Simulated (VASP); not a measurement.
WO3: single point with PBEsol

The system is WO3.

```
CELL_PARAMETERS angstrom
5.30310 0.00000 0.00000
0.00000 5.30310 0.00000
0.00000 0.00000 3.93480
ATOMIC_POSITIONS crystal
W 0.00000 0.50000 0.06640
W 0.50000 0.00000 0.93360
O 0.00000 0.50000 0.50600
O 0.50000 0.00000 0.49400
O 0.25000 0.25000 0.00000
O 0.75000 0.25000 0.00000
O 0.75000 0.75000 0.00000
O 0.25000 0.75000 0.00000
```

```
Program                : VASP 6.6.1
Task                   : single point
Functional             : PBEsol
Potentials or basis    : VASP PAW PBE potentials, release 64 (W_sv, O)
Cutoff                 : 520 eV
k mesh                 : 5 × 5 × 7
Occupations            : gaussian, width 0.02 eV
Spin                   : no spin polarisation
Further INCAR settings : ALGO = Normal; EDIFF = 1e-06; NBANDS = 42
```

```json
{
 "Pressure": "4.6 GPa",
 "Largest force": "1.410 eV/Å",
 "Band gap on the k mesh": "0.54 eV, indirect (least direct gap 0.55 eV)"
}
```

Forces in eV/Å, atoms in the order of the input:
```
W    0.000  0.000 -1.174
W    0.000  0.000  1.174
O    0.000  0.000  1.410
O    0.000  0.000 -1.410
O    0.000  0.000  0.000
O    0.000  0.000  0.000
O    0.000  0.000  0.000
O    0.000  0.000  0.000
```

Stress tensor (GPa, compression positive):
```
3.14 0.00 0.00
0.00 3.14 0.00
0.00 0.00 7.47
```

Levels at points of the mesh, in eV from the valence-band top:
```
           k point  band 28  band 29  band 30  band 31  band 32  band 33  band 34  band 35  band 36  band 37
(0.00, 0.00, 0.00)    -1.61    -1.27    -1.18    -1.18    -0.01     0.54     1.56     1.56     4.91     5.01
```

Run time: 83 s on 1 thread of Intel(R) Xeon(R) 6975P-C (Granite Rapids), on a shared host, peak memory 0.26 GiB.

Caveat: the PAW data sets were made with another functional, which shifts forces and pressure a little; spin-orbit coupling is left out, which moves the levels of the heavy elements; an odd mesh through Γ misses points on the zone boundary, where band edges often lie; the cell was measured hot, at 1200 K.
